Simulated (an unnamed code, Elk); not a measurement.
AlAs: density and ELF between two neighbours

```yaml
crystal:
  lattice:
    - [0.00000, 2.83040, 2.83040]
    - [2.83040, 0.00000, 2.83040]
    - [2.83040, 2.83040, 0.00000]
  atoms:
    - { symbol: Al, position: [0.00000, 0.00000, 0.00000] }
    - { symbol: As, position: [0.75000, 0.75000, 0.75000] }
```

Atom numbers follow the list: Al1, As2.

The cell is COD entry 1540257, as deposited and not checked against the literature; nothing was relaxed.

All numbers below come from DFT, PBE, all-electron APW+lo, Dirac cores, scalar-relativistic bands in Elk 11.2.3 with local patches.

Numerical set-up: a Γ-centred 9×9×9 k mesh, Fermi–Dirac smearing of 0.0544 eV, R·Kmax = 8 on the mean sphere radius, lmax = 10, no spin polarisation; local orbitals for empty d or f shells were added to the species files; the unnamed code's LAPW agrees with Elk's plain run of this crystal within 0.15 eV in the gap (where the two part, Elk's levels and gaps are left out).

The line runs from the nucleus of Al1 to its nearest neighbour, As2 or a periodic image of it, 2.451 Å away.

Sphere radii: Al 2.03, As 2.22 bohr.

The ELF can kink where the line crosses a sphere's surface.

Rows next to the minimum are withheld:

| x (Å) | density (e/Å³) | ELF |
| --- | --- | --- |
| 0.083 | 220 | 0.43 |
| 0.166 | 58 | 0.52 |
| 0.249 | 30.6 | 0.84 |
| 0.332 | 13.9 | 0.86 |
| 0.415 | 5.89 | 0.78 |
| 0.499 | 2.5 | 0.54 |
| 1.246 | 0.492 | 0.89 |
| 1.329 | 0.54 | 0.86 |
| 1.413 | 0.604 | 0.79 |
| 1.496 | 0.688 | 0.67 |
| 1.579 | 0.804 | 0.49 |
| 1.662 | 0.988 | 0.30 |
| 1.745 | 1.34 | 0.19 |
| 1.828 | 2.13 | 0.19 |
| 1.911 | 4.17 | 0.31 |
| 1.994 | 9.57 | 0.54 |
| 2.077 | 23.3 | 0.73 |
| 2.160 | 53.3 | 0.77 |
| 2.243 | 97.1 | 0.49 |
| 2.327 | 301 | 0.44 |

What are the place and value of the density minimum between the two nuclei?

0.37 e/Å³, about 0.87 Å from Al1, where the ELF is 0.27.

Wall time of the runs with 2 atoms in the input: unnamed code, 16 s on one thread (processor not recorded). Some hosts were shared with other jobs. The unnamed code was a development build.
